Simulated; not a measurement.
# AlRh (Pm-3m): a series of runs

Runs on AlRh. Level: PBEsol. Tasks: single point.

Program: an electronic-structure code. These are calculated values, not measurements. Logs are shortened: lines on timing, memory, paths and dates and some standing lists are left out, and cuts for length are marked.

### 1 Starting point

Symmetry: Pm-3m, No. 221, cubic system. Conventional cell: a = 2.977 Å, b = 2.977 Å, c = 2.977 Å, α = 90.00°, β = 90.00°, γ = 90.00°. Rh (site symmetry m-3m) has 8 Al at 2.58 Å as nearest neighbours. Al (site symmetry m-3m) is surrounded by 8 Rh at 2.58 Å.

The cell comes from a database or a generator and needn't be the stable form of this composition.

### 2 Single point, PBEsol, 12.40 Å³/atom (volume scaled by 0.94)

input.yaml

```yaml
crystal:
  lattice:
    - [2.9165437328, 0.0, 0.0]
    - [0.0, 2.9165437328, 0.0]
    - [0.0, 0.0, 2.9165437328]
  atoms:
    - { symbol: Rh, position: [0.5, 0.5, 0.5] }
    - { symbol: Al, position: [0.0, 0.0, 0.0] }
kpoints:
  mp_grid: { grid: [9, 9, 9] }
scf:
  occupations: { method: fermi_dirac, width: 0.05 }
hamiltonian:
  xc: pbesol
  pseudopotentials: { kind: all_electron, lapw: { basis_error: 0.0005 } }
output:
  forces: true
  stress: true
  eigenvalues: true
```

Potentials or basis: all-electron LAPW, scalar-relativistic.

Command:

```bash
dft run input.yaml --threads 1 --pin off --max-ram 3072MiB --backend cpu --events-out ev --progress --plain --runs-dir out
```

What it wrote:

```text
Warning: RAYON_NUM_THREADS=1 ignored (pool sized by the plan → 1); use --threads N
LAPW: plane waves up to 8.570 Å⁻¹, error target 5.0e-4 eV per atom; small_component_spin mean_spin; Al in spheres of 1.144 Å, 11 of its electrons in bands, Dirac shells []; Rh in spheres of 1.382 Å, 27 of its electrons in bands, Dirac shells [] (how accurate: hamiltonian.pseudopotentials.lapw.basis_error, Limitations)
Engine: dft, aarch64-unknown-linux-gnu
Pseudopotentials: kind: all_electron
Pseudopotential: Rh, LAPW, valence charge 27, lapw/all_electron/scalar/gaussian/Rh, Koelling and Harmon's equation, gaussian nucleus
Pseudopotential: Al, LAPW, valence charge 11, lapw/all_electron/scalar/gaussian/Al, Koelling and Harmon's equation, gaussian nucleus
Functional definition: PBEsol
  exchange = pbesol_x
  correlation = pbesol_c
Crystal: 2 atoms, lattice volume = 24.809 Å³
Basis set: ecut = 279.79935937097713 eV, 251 PW (Γ), exchange–correlation at level 2
Bands: 23, of which v1, the nominal top of the filled ones, is band 19 counted from 1 (18 counted from 0)
Symmetry: 48 space group operations
Space group: Pm-3m (ITA 221), of the structure as read, at distance tolerance 2.9e-5 Å
k-points: 35 of 729
Non-local potential: Rh, projectors of the file, none
Non-local potential: Al, projectors of the file, none
Initial density: superposition of atomic densities (chi_scale 0.1, normalization cell, long waves kept (reshape's long-wave potential 0.00 eV rms))
Initial wavefunctions: plane waves of lowest kinetic energy (no species holds an atomic orbital)
Functional: x = pbesol(κ = 0.804, μ = 0.12345679012345678), c = pbesol(β = 0.046)
iter 1 solved again at ethr=5.36e-4 eV; its pass at ethr=1.00e-1 eV (dr2=2.04e-1 eV) is discarded
SCF iter   1: F=—  HF=-136720.461849 eV  |F-HF|=—  |Δ(HF+E_count)|=         —  Δρ=3.50e-2  dr2=2.05e-1  ethr=5.36e-4  ⟨swp⟩=2.6  Hψ=5356  notcnv=0
preconditioner: auto → none  [metal: Δε(μ)=0.048 eV  Ē_g=9.696 eV  σ=0.050 eV  W_gap=0.23  n_scr=6 (ndim 8)  ℏωp=25.8 eV  f_vac=0.000  D(μ)=0.67/eV (n_scr^D=6)  sad-step TF]
SCF iter   2: F=—  HF=-136720.255689 eV  |F-HF|=—  |Δ(HF+E_count)|=   2.06e-1  Δρ=2.93e-2  dr2=3.30e-1  ethr=5.36e-4  ⟨swp⟩=3.0  Hψ=2603  notcnv=0
iter 3 solved again at ethr=3.84e-5 eV; its pass at ethr=5.36e-4 eV (dr2=1.46e-2 eV) is discarded
SCF iter   3: F=—  HF=-136719.884980 eV  |F-HF|=—  |Δ(HF+E_count)|=   3.71e-1  Δρ=9.03e-3  dr2=1.46e-2  ethr=3.84e-5  ⟨swp⟩=2.0  Hψ=3891  notcnv=0
SCF iter   4: F=—  HF=-136719.872927 eV  |F-HF|=—  |Δ(HF+E_count)|=         —  Δρ=6.63e-4  dr2=7.27e-5  ethr=3.84e-5  ⟨swp⟩=2.0  Hψ=2321  notcnv=0
the basis was enlarged: its passes take 1.1 MiB over the memory plan, 1 of 1 planned eigensolver slots
SCF iter   5: F=—  HF=-136719.872876 eV  |F-HF|=—  |Δ(HF+E_count)|=   5.08e-5  Δρ=1.71e-4  dr2=3.99e-6  ethr=1.91e-7  ⟨swp⟩=2.4  Hψ=2306  notcnv=0
SCF iter   6: F=—  HF=-136719.872876 eV  |F-HF|=—  |Δ(HF+E_count)|=   4.80e-7  Δρ=2.06e-5  dr2=6.03e-8  ethr=1.05e-8  ⟨swp⟩=2.1  Hψ=2283  notcnv=0
SCF iter   7: F=-136719.872876 eV  HF=-136719.872876 eV  |F-HF|=4.51e-9  |Δ(HF+E_count)|=   7.39e-8  Δρ=4.16e-6  dr2=3.80e-9  ethr=1.59e-10  ⟨swp⟩=2.4  Hψ=2309  notcnv=0
SCF 1 converged in 7 iterations: F = -136719.872876 eV  dr2 = 3.80e-9
SCF converged after 7 iterations
Free energy (F): -136719.872876 eV
Harris-Foulkes:  -136719.872876 eV  (|F-HF|=4.51e-9)
Internal energy: -136719.870838 eV  (E = F + TS)
E sigma→0 (E₀):  -136719.871857 eV
Entropy (-TS):   -0.002038 eV (-1.019 meV/atom)
Fermi energy:    20.733236 eV
--- Per-component energies (eV) ---
  E_band       = -3264.789992
  E_kinetic    = 142156.620464
  E_xc         = -4213.868321
  E_electrostatic = -274662.622981  (all electrons and nuclei)
  E_smearing   = -0.002038  (= −TS)
  E_closure    = 0.000000  (closes the sum)
  E_atoms      = -136705.516908  (free atoms, spherical and without spin; not in F)
  Σ components = -136719.872876   (vs F -136719.872876, Δ=0.00e0)
  Basis errors (estimates in eV, not in F): energy 1.3e-4 per atom: plane waves 1.1e-4 (5.8e-5 summed), levels above the bands 1.2e-66, relativity 1.2e-8, radial functions 2.1e-5, core shells 1.4e-7; eigenvalues (radial functions only) 1.1e-6; not estimated: angular momenta, meshes, grids; target (lapw.basis_error) 5.0e-4; muffin-tin radii Al 1.144 Å, Rh 1.382 Å
--- Forces (eV/Å), atoms counted from 1 ---
  atom   1  Rh     0.00000000    -0.00000000     0.00000000
  atom   2  Al    -0.00000000     0.00000000     0.00000000
  max |Σ_I F_I| component: 2.70e-30 eV/Å
--- Stress (GPa, compression-positive) ---
       13.509471       0.000000       0.000000
        0.000000      13.509471       0.000000
        0.000000       0.000000      13.509471
  P = ⅓ Tr σ = 13.5095 GPa (135.095 kbar)
--- Band table (eV; the first three rows and the last of 35) ---
  k-point 0: bands = ["-276.2766", "-276.2766", "-276.2406", "-276.2406", "-276.2406", "-82.0303", "-58.1659", "-43.7064", "-43.7064", "-43.7064", "-26.0476", "-26.0476", "-26.0476", "9.4436", "15.3298", "15.3298", "18.9513", "18.9513", "18.9513", "26.0185", "26.0185", "26.0185", "30.6432"]
  k-point 1: bands = ["-276.2766", "-276.2766", "-276.2406", "-276.2406", "-276.2406", "-82.0302", "-58.1643", "-43.7075", "-43.7063", "-43.7063", "-26.0702", "-26.0458", "-26.0458", "9.6894", "15.4091", "15.4203", "18.7028", "18.7028", "18.9779", "24.8309", "26.4607", "26.4607", "30.1801"]
  k-point 2: bands = ["-276.2766", "-276.2766", "-276.2406", "-276.2406", "-276.2406", "-82.0300", "-58.1602", "-43.7102", "-43.7060", "-43.7060", "-26.1270", "-26.0413", "-26.0413", "10.3991", "15.5469", "15.6201", "18.1586", "18.1586", "19.0460", "22.9368", "27.5846", "27.5846", "29.1241"]
  k-point 34: bands = ["-276.2766", "-276.2766", "-276.2406", "-276.2406", "-276.2406", "-82.0281", "-58.1256", "-43.7143", "-43.7142", "-43.7142", "-26.1910", "-26.1907", "-26.1907", "14.3234", "14.5240", "14.5240", "19.9599", "19.9599", "22.4796", "23.2254", "23.8873", "23.8873", "28.1986"]
```

It took 6.2 s on 1 thread of Arm Neoverse V2, shared host; peak memory 0.29 GiB.

What came out:

```
Free energy            : -136719.8729 eV
Pressure               : 13.5 GPa
Band gap on the k mesh : none (metal or under the smearing width)
```

### 3 Single point, PBEsol, 12.67 Å³/atom (volume scaled by 0.96)

Changes to input.yaml since step 2:

```diff
@@ -2,5 +2,5 @@
   lattice:
-    - [2.9165437328, 0.0, 0.0]
-    - [0.0, 2.9165437328, 0.0]
-    - [0.0, 0.0, 2.9165437328]
+    - [2.9370834499, 0.0, 0.0]
+    - [0.0, 2.9370834499, 0.0]
+    - [0.0, 0.0, 2.9370834499]
   atoms:
```

Potentials or basis: all-electron LAPW, scalar-relativistic.

Command:

```bash
dft run input.yaml --threads 1 --pin off --max-ram 3072MiB --backend cpu --events-out ev --progress --plain --runs-dir out
```

Run time: 6.3 s. Hardware: 1 thread of Arm Neoverse V2, shared host; peak memory 0.29 GiB.

The run converged. Its results:

| Item | Value |
| --- | --- |
| Free energy | -136719.9082 eV |
| Pressure | 8.0 GPa |
| Band gap on the k mesh | none (metal or under the smearing width) |

### 4 Single point, PBEsol, 12.93 Å³/atom (volume scaled by 0.98)

Changes to input.yaml since step 3:

```diff
@@ -2,5 +2,5 @@
   lattice:
-    - [2.9370834499, 0.0, 0.0]
-    - [0.0, 2.9370834499, 0.0]
-    - [0.0, 0.0, 2.9370834499]
+    - [2.9573398379, 0.0, 0.0]
+    - [0.0, 2.9573398379, 0.0]
+    - [0.0, 0.0, 2.9573398379]
   atoms:
```

Command:

```bash
dft run input.yaml --threads 1 --pin off --max-ram 3072MiB --backend cpu --events-out ev --progress --plain --runs-dir out
```

Wall time 6.3 s (1 thread of Arm Neoverse V2, shared host); peak memory 0.29 GiB.

The run converged. Its results:

```yaml
Free_energy: -136719.9265 eV
Pressure: 3.2 GPa
Band_gap_on_the_k_mesh: none (metal or under the smearing width)
```

### 5 Single point, PBEsol, 13.20 Å³/atom

Changes to input.yaml since step 4:

```diff
@@ -2,5 +2,5 @@
   lattice:
-    - [2.9573398379, 0.0, 0.0]
-    - [0.0, 2.9573398379, 0.0]
-    - [0.0, 0.0, 2.9573398379]
+    - [2.97732247, 0.0, 0.0]
+    - [0.0, 2.97732247, 0.0]
+    - [0.0, 0.0, 2.97732247]
   atoms:
```

Command:

```bash
dft run input.yaml --threads 1 --pin off --max-ram 3072MiB --backend cpu --events-out ev --progress --plain --runs-dir out
```

It took 6.2 s on 1 thread of Arm Neoverse V2, shared host; peak memory 0.29 GiB.

Results (log left out):

* Free energy: -136719.9296 eV
* Pressure: -1.2 GPa
* Band gap on the k mesh: none (metal or under the smearing width)

### 6 Single point, PBEsol, 13.46 Å³/atom (volume scaled by 1.02)

Changes to input.yaml since step 5:

```diff
@@ -2,5 +2,5 @@
   lattice:
-    - [2.97732247, 0.0, 0.0]
-    - [0.0, 2.97732247, 0.0]
-    - [0.0, 0.0, 2.97732247]
+    - [2.997040412, 0.0, 0.0]
+    - [0.0, 2.997040412, 0.0]
+    - [0.0, 0.0, 2.997040412]
   atoms:
```

Potentials or basis: all-electron LAPW, scalar-relativistic.

Command:

```bash
dft run input.yaml --threads 1 --pin off --max-ram 3072MiB --backend cpu --events-out ev --progress --plain --runs-dir out
```

Wall time 6.2 s (1 thread of Arm Neoverse V2, shared host); peak memory 0.29 GiB.

The run converged. Its results:

| Item | Value |
| --- | --- |
| Free energy | -136719.9190 eV |
| Pressure | -5.1 GPa |
| Band gap on the k mesh | none (metal or under the smearing width) |

### 7 Single point, PBEsol, 13.72 Å³/atom (volume scaled by 1.04)

Changes to input.yaml since step 6:

```diff
@@ -2,5 +2,5 @@
   lattice:
-    - [2.997040412, 0.0, 0.0]
-    - [0.0, 2.997040412, 0.0]
-    - [0.0, 0.0, 2.997040412]
+    - [3.0165022587, 0.0, 0.0]
+    - [0.0, 3.0165022587, 0.0]
+    - [0.0, 0.0, 3.0165022587]
   atoms:
```

Command:

```bash
dft run input.yaml --threads 1 --pin off --max-ram 3072MiB --backend cpu --events-out ev --progress --plain --runs-dir out
```

It took 6.1 s on 1 thread of Arm Neoverse V2, shared host; peak memory 0.29 GiB.

The run converged. Its results:

- Free energy: -136719.8963 eV
- Pressure: -8.6 GPa
- Band gap on the k mesh: none (metal or under the smearing width)

### 8 Single point, PBEsol, 13.99 Å³/atom (volume scaled by 1.06)

Changes to input.yaml since step 7:

```diff
@@ -2,5 +2,5 @@
   lattice:
-    - [3.0165022587, 0.0, 0.0]
-    - [0.0, 3.0165022587, 0.0]
-    - [0.0, 0.0, 3.0165022587]
+    - [3.0357161669, 0.0, 0.0]
+    - [0.0, 3.0357161669, 0.0]
+    - [0.0, 0.0, 3.0357161669]
   atoms:
```

Command:

```bash
dft run input.yaml --threads 1 --pin off --max-ram 3072MiB --backend cpu --events-out ev --progress --plain --runs-dir out
```

Run time: 6.1 s. Hardware: 1 thread of Arm Neoverse V2, shared host; peak memory 0.29 GiB.

It converged, with:

```yaml
Free_energy: -136719.8626 eV
Pressure: -11.8 GPa
Band_gap_on_the_k_mesh: none (metal or under the smearing width)
```

### 9 For comparison

An earlier run on the cell as given: functional PBEsol; potentials or basis all-electron LAPW, scalar-relativistic; cutoff 246 eV (chosen from the basis error); basis error allowed 0.001 eV/atom; k mesh 9 × 9 × 9; occupations fermi-dirac, width 0.05 eV; no spin polarisation.

- Pressure: -1.2 GPa
- Band gap on the k mesh: none (metal or under the smearing width)
